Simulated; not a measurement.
**Structure search for CaHCl**

Method: DFT PBE, scalar-relativistic, plane waves, PAW. Settings: cutoff 420 eV, Γ-centred meshes spaced at most about 0.3 Å⁻¹ (2π included), Gaussian smearing. No spin polarisation.

The zero of energy is the elements' standard structures at the same level (Cl₂, H₂ as molecules); no fitted shifts are applied.

Temperature and zero-point effects are left out. Only the structures computed here compete, so a lower one can exist. No dispersion correction is applied, so the spacing and binding between layers, chains or molecules are poorly described (P4/nmm, I4/mmm), and this can change margins and order among such cells. Kohn–Sham gaps at this level usually fall short of measured ones. With hydrogen, zero-point motion can shift formation energies by some tens of meV/atom.

Invented guesses and database cells were relaxed alike, and ends that match in structure were merged. ΔE counts from the first row. Coordination counts Cl or H atoms around Ca (for each partner element, those within 1.25 times its shortest distance or 1.15 times the sum of covalent radii, where it is the nearest in units of that sum or under 1.3). The ends were matched against large subsets of the Crystallography Open Database and the Materials Project, so a missing match doesn't prove that a structure is unreported.

| # | reached from | type and space group | atoms | Å³/atom | coordination | ΔE (meV/atom) | gap on mesh (eV) | in databases |
| --- | --- | --- | --- | --- | --- | --- | --- | --- |
| 1 | a cell as deposited in COD | P4/nmm (No. 129) | 6 | 18.1 | Ca 8 | 0 | 3.91 | COD |
| 2 | EuZnPb type (C2/m) | C2/m (No. 12) | 6 | 20.8 | Ca 7 | 61 | 4.13 | no match |
| 3 | PrHSe type (P6_3/mmc) | P6_3/mmc (No. 194) | 6 | 17.4 | Ca 9 | 69 | 3.73 | no match |
| 4 | TiTeS type (P3m1), changed on relaxing | P-6m2 (No. 187) | 3 | 17.4 | Ca 9 | 78 | 3.56 | no match |
| 5 | PrMgSn type (I4/mmm) | I4/mmm (No. 139) | 6 | 19.2 | Ca 8 | 111 | 2.76 | no match |
| 6 | AlBW type (Cmcm) | Cmcm (No. 63) | 6 | 20.0 | Ca 8 | 133 | 2.90 | no match |

The lowest: Space group P4/nmm (No. 129), tetragonal, a = 3.743 Å, c = 7.747 Å. Around Ca lie 4 H at 2.30 Å and 4 Cl at 2.89 Å; H is surrounded by 4 Ca at 2.30 Å, 4 H at 2.65 Å and 4 Cl at 3.13 Å; around Cl lie 4 Ca at 2.89 Å and 4 H at 3.13 Å. Its energy over the elements is −1.526 eV/atom. It is a structure that the Crystallography Open Database (COD) lists.

```yaml
crystal:
  lattice:
    - [3.74261, 0.00000, 0.00000]
    - [0.00000, 3.74261, 0.00000]
    - [0.00000, 0.00000, 7.74707]
  atoms:
    - { symbol: Ca, position: [0.00000, 0.50000, 0.82764] }
    - { symbol: Ca, position: [0.50000, 0.00000, 0.17236] }
    - { symbol: H, position: [0.50000, 0.50000, 0.00000] }
    - { symbol: H, position: [0.00000, 0.00000, 0.00000] }
    - { symbol: Cl, position: [0.50000, 0.00000, 0.67687] }
    - { symbol: Cl, position: [0.00000, 0.50000, 0.32313] }
```

The second: Space group C2/m (No. 12), monoclinic, a = 9.636 Å, b = 3.938 Å, c = 6.868 Å, β = 106.7°. Ca is surrounded by 3 H at 2.23–2.24 Å and 4 Cl at 2.87–2.90 Å; around H lie 3 Ca at 2.23–2.24 Å, 2 H at 2.62 Å and 1 Cl at 3.03 Å; around Cl lie 4 Ca at 2.87–2.90 Å and 1 H at 3.03 Å. Counting Cl or H atoms around Ca, the first has Ca 8 and the second has Ca 7. Cells relaxed within their symmetry can be saddle points. Some candidate types were left out of the draw beforehand, so a known form may be missing.
